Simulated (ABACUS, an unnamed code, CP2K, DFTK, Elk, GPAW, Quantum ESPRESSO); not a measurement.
Cost and result for the equilibrium volume of Ir

The structure is cubic, space group Fm-3m (No. 225). Conventional cell: a = 3.831 Å, b = 3.831 Å, c = 3.831 Å, α = 90.00°, β = 90.00°, γ = 90.00°. Around Ir (site symmetry m-3m) lie 12 Ir at 2.71 Å.

```csv
rung,level,program and potentials,cutoff (eV),k mesh,smearing,task,core time,chip,equilibrium volume (Å³/atom),miss,notes
GGA + dispersion,BLYP+D3(BJ),"unnamed code, all-electron LAPW, scalar-relativistic",-,12 × 12 × 12,fermi-dirac 0.05,relaxation of cell and atoms,15 s,Intel Xeon 6975P-C Granite Rapids,14.36,+1.5 %,-
GGA,PBEsol,"unnamed code, all-electron LAPW, scalar-relativistic",-,12 × 12 × 12,fermi-dirac 0.05,relaxation of cell and atoms,18 s,Arm Neoverse V1,14.03,-0.8 %,-
GGA + dispersion,PBE+D3(BJ),"unnamed code, all-electron LAPW, scalar-relativistic",-,12 × 12 × 12,fermi-dirac 0.05,relaxation of cell and atoms,20 s,Arm Neoverse V1,14.15,+0.0 %,-
GGA + dispersion,PBEsol+D3(BJ),"unnamed code, all-electron LAPW, scalar-relativistic",-,12 × 12 × 12,fermi-dirac 0.05,relaxation of cell and atoms,26 s,Arm Neoverse V1,13.74,-2.9 %,-
GGA,revPBE,"unnamed code, all-electron LAPW, scalar-relativistic",-,12 × 12 × 12,fermi-dirac 0.05,relaxation of cell and atoms,26 s,Arm Neoverse V2,14.60,+3.2 %,-
GGA + dispersion,RPBE+D4,"unnamed code, all-electron LAPW, scalar-relativistic",-,12 × 12 × 12,fermi-dirac 0.05,relaxation of cell and atoms,28 s,Arm Neoverse V1,13.94,-1.5 %,-
GGA,PW91,"ABACUS, PseudoDojo NC SR 0.4.1 PBE standard, plane waves",925,10 × 10 × 10,fermi-dirac 0.05,relaxation of cell and atoms,-,Intel Xeon Platinum 8259CL Skylake/Cascade Lake,14.52,+2.6 %,potentials made for PBE
GGA,PBEsol,"GPAW, PAW data sets generated for this functional",600,12 × 12 × 12,fermi-dirac 0.05,equation of state,-,Arm Neoverse V1,13.99,-1.1 %,-
GGA,BP86,"ABACUS, unnamed-code NC PBE, plane waves",925,10 × 10 × 10,fermi-dirac 0.05,relaxation of cell and atoms,-,Intel Xeon Platinum 8175M Skylake/Cascade Lake,14.61,+3.3 %,potentials made for PBE
GGA + dispersion,PBEsol+D4,"GPAW, PAW data sets generated for this functional",600,12 × 12 × 12,fermi-dirac 0.05,equation of state,-,Arm Neoverse V1,13.80,-2.5 %,-
GGA,PBEsol,"DFTK, SG15 1.2 (PBE)",952,9 × 9 × 9,fermi-dirac 0.05,equation of state,-,Intel Xeon Platinum 8488C Sapphire Rapids,(a),?,potentials made for PBE
GGA,PBE,"ABACUS, PseudoDojo NC SR 0.4.1 PBE standard, plane waves",925,12 × 12 × 12,fermi-dirac 0.05,equation of state,-,AMD EPYC 7571,14.46,+2.2 %,-
GGA,PBE,"Elk, all-electron APW+lo, large basis",-,12 × 12 × 12,fermi-dirac 0.05,equation of state,-,Intel Xeon Platinum 8488C Sapphire Rapids,14.48,+2.3 %,-
non-local van der Waals functional,rev-vdW-DF2,"Quantum ESPRESSO, PseudoDojo 0.4.1 SR PBE standard",925,12 × 12 × 12,fermi-dirac 0.05,equation of state,-,Arm Neoverse V1,14.30,+1.1 %,potentials made for PBE
GGA,PBE,"DFTK, PseudoDojo SR PBE 0.4.1 standard (PBE)",1088,12 × 12 × 12,fermi-dirac 0.05,equation of state,-,Intel Xeon Platinum 8259CL Skylake/Cascade Lake,(b),?,-
GGA,PBEsol,"CP2K, POTENTIAL_UZH Ir GTH-PBE-q17; TZVP-MOLOPT-PBE-GTH basis",-,12 × 12 × 12,fermi-dirac 0.01,equation of state,-,Arm Neoverse V2,14.00,-1.1 %,atomic basis; potentials made for PBE
GGA,PBE,"CP2K, POTENTIAL_UZH Ir GTH-PBE-q17; TZVP-MOLOPT-PBE-GTH basis",-,12 × 12 × 12,fermi-dirac 0.05,equation of state,-,Arm Neoverse V2,14.41,+1.8 %,atomic basis
```

Times are single runs on shared hosts and different chips, so they are rough; meshes, cutoffs and the tasks' sizes weigh on the time. All rows: no spin polarisation. Smearing widths are in eV. For a metal such meshes aren't converged. Meshes differ between rows, which moves values too. Meshes are those of the run's cell of 1 atom unless a note names another. Relaxations start from the cell shown or near it and stop with a little pressure left. The cell shown, of 14.06 Å³ an atom, is the runs' start and not the measured value. Misses use the values as printed. Runs on faulty files, with rough fits or with known faults for this quantity aren't shown. No row holds spin-orbit coupling.

Measured: 14.15 Å³/atom at 299.15 K (a printed reference work). The runs are for a static lattice.

**Question.** Estimate the values left out from the other rows.

**Answer.** (a) 14.04 Å³/atom, miss -0.8 %; (b) 14.45 Å³/atom, miss +2.1 %.

The version of Quantum ESPRESSO was 7.5.
